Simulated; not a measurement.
Crystal: BeNi.

```
Ni Be
1.0
     2.58700    0.00000    0.00000
     0.00000    2.58700    0.00000
     0.00000    0.00000    2.58700
Ni Be
1 1
Cartesian
  1.2935 1.2935 1.2935
  0.0000 0.0000 0.0000
```

The cell comes from a database or a generator and needn't be the stable form of this composition.

| Quantity | Value |
| --- | --- |
| Program | unnamed code |
| Task | single point |
| Functional | PBE |
| Potentials or basis | all-electron LAPW, scalar-relativistic |
| Cutoff | 283 eV (chosen from the basis error) |
| Basis error allowed | 0.001 eV/atom |
| k mesh | 10 × 10 × 10 |
| Occupations | fermi-dirac, width 0.05 eV |
| Spin | collinear spin, ferromagnetic start |
| Starting moments | [1.0, 0.0] μB |

On this cell: pressure 5.6 GPa; largest force zero by symmetry; net moment 0.00 μB per cell; band gap on the k mesh none (metal or under the smearing width).

The same run follows on a disturbed copy (atoms moved at random, drawn with an rms of 0.05 Å):

```
Ni Be
1.0
     2.58700    0.00000    0.00000
     0.00000    2.58700    0.00000
     0.00000    0.00000    2.58700
Ni Be
1 1
Direct
  0.50299 0.51025 0.51094
  0.01814 0.01334 0.98009
```

**Question.** What does the disturbed cell give?

**Answer.** The energy (extrapolated to zero smearing) moves by +14.5 meV/atom; pressure 6.2 GPa; largest force 0.646 eV/Å; net moment 0.00 μB per cell; band gap on the k mesh none (metal or under the smearing width).

Forces on the atoms (eV/Å):
```
Ni   0.287  0.059 -0.575
Be  -0.287 -0.059  0.575
```

Stress tensor (GPa, compression positive):
```
 6.33  0.06 -0.58
 0.06  6.51 -0.12
-0.58 -0.12  5.78
```

Caveats: the starting moments weren't kept.

Timing: of two timed runs behind this (PBE single point; inputs of 2 atoms), the shorter took 11 s of wall time and the longer 2.3 min, on 2 threads of Arm Neoverse V1. Launch command: `dft run input.yaml --threads 2 --pin off --max-ram 6144MiB --backend cpu --events-out ev --progress --plain --runs-dir out`. The hosts were shared, so the times are rough. The program was a development build.
